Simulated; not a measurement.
Cl on a (100) slab of GaN (P6_3mc (No. 186)), 6 planes, outer planes GaN (top) and GaN (bottom), its top face closed with Cl (H on the anions), its bottom face closed with H, 1 a cell of 33.3 Å², relaxed (it stands last):

```
CELL_PARAMETERS angstrom
6.39313 0.00000 0.00000
0.00000 5.20857 0.00000
0.00000 0.00000 27.98099
ATOMIC_POSITIONS crystal
Ga 0.50000 0.00081 0.33822
Ga 0.00000 0.00081 0.33822
N 0.50000 0.62419 0.33822
N 0.00000 0.62419 0.33822
Ga 0.75000 0.50081 0.37120
Ga 0.25000 0.50081 0.37120
N 0.75000 0.12419 0.37120
N 0.25000 0.12419 0.37120
Ga 0.75000 0.00081 0.43716
Ga 0.25000 0.00081 0.43716
N 0.75000 0.62419 0.43716
N 0.25000 0.62419 0.43716
Ga 0.00030 0.49904 0.47039
Ga 0.49970 0.49904 0.47039
N 0.00028 0.12294 0.47067
N 0.49972 0.12294 0.47067
Ga 0.00089 0.99800 0.53644
Ga 0.49911 0.99800 0.53644
N 0.00055 0.62407 0.53630
N 0.49945 0.62407 0.53630
Ga 0.25000 0.50621 0.57096
Ga 0.75000 0.50065 0.56869
N 0.25000 0.13213 0.56793
N 0.75000 0.12703 0.56681
H 0.50002 0.09679 0.28467
H 0.99998 0.09679 0.28467
H 0.49995 0.55714 0.30381
H 0.00005 0.55714 0.30381
Cl 0.25000 0.65971 0.64301
Cl 0.75000 0.59261 0.64588
H 0.25000 0.05945 0.60232
H 0.75000 0.07613 0.60287
Cl 0.75000 0.11873 0.68066
```

The calculation used DFT PBE+D3(BJ), scalar-relativistic, plane waves, PAW. Cutoff 420 eV; k points 3×3×1 on the computed 33-atom cell (Γ-centred); Gaussian smearing, width 0.05 eV; collinear spin. The cell repeats along c with a dipole correction in the vacuum.

It binds with 0.67 eV an atom against the clean slab and the free atom (no zero-point or thermal terms); its shortest contact is Cl–H 2.19 Å. Take first-order desorption with no barrier to adsorption, no reaction on the face and an assumed prefactor of 10^13 s⁻¹.

Problem. How long does an atom stay at 400 K?

Solution. τ = ν⁻¹·exp(E/k_BT) with k_BT = 0.0345 eV: E/k_BT = 19.4, so τ ≈ 3×10^-5 s. At about one hit a site a second (10⁻⁶ mbar) the coverage is near τ × 1 s⁻¹, so a layer needs roughly 4×10^-2 mbar.

Problem. Where does its peak lie in a desorption experiment heated at 5 K/s?

Solution. The peak obeys E/(k_B·T_p²) = (ν/β)·exp(−E/k_BT_p). Solving gives T_p ≈ 255 K (E/k_BT_p = 30.5). An error of 0.1 eV in E moves it by about 38 K, and larger molecules have larger prefactors, which lowers it.

Problem. Is this physisorption or chemisorption?

Solution. The tightest contact, Cl–Cl 2.65 Å, is 1.30 times the sum of covalent radii. That is longer than a single bond, but an atom with an unpaired electron can share it over such a distance, so this is a weak bond rather than plain physisorption, and semilocal functionals tend to overbind it. Leaving as a molecule, with a second adsorbate or an atom of the face, can cost less than leaving alone, which these figures don't count.

Wall times, where recorded: PBE+D3(BJ) cell relaxation (4 atoms), 4.7 s on 8 threads; PBE+D3(BJ) single point (4 runs), 11 s to 4.6 min each on 1 to 8 threads; PBE+D3(BJ) relaxation (3 runs, 32 to 33 atoms), 33 s to 34 min each on 4 to 8 threads. They ran on various AMD EPYC and Intel Xeon processors (where recorded). Launch command of the longest: `dft run input.yaml --threads 8 --pin off --max-ram 20480MiB --backend cpu --events-out ev --progress --plain --runs-dir out`. Each time covers all that its run computed. Some hosts were shared, and the program was a development build.
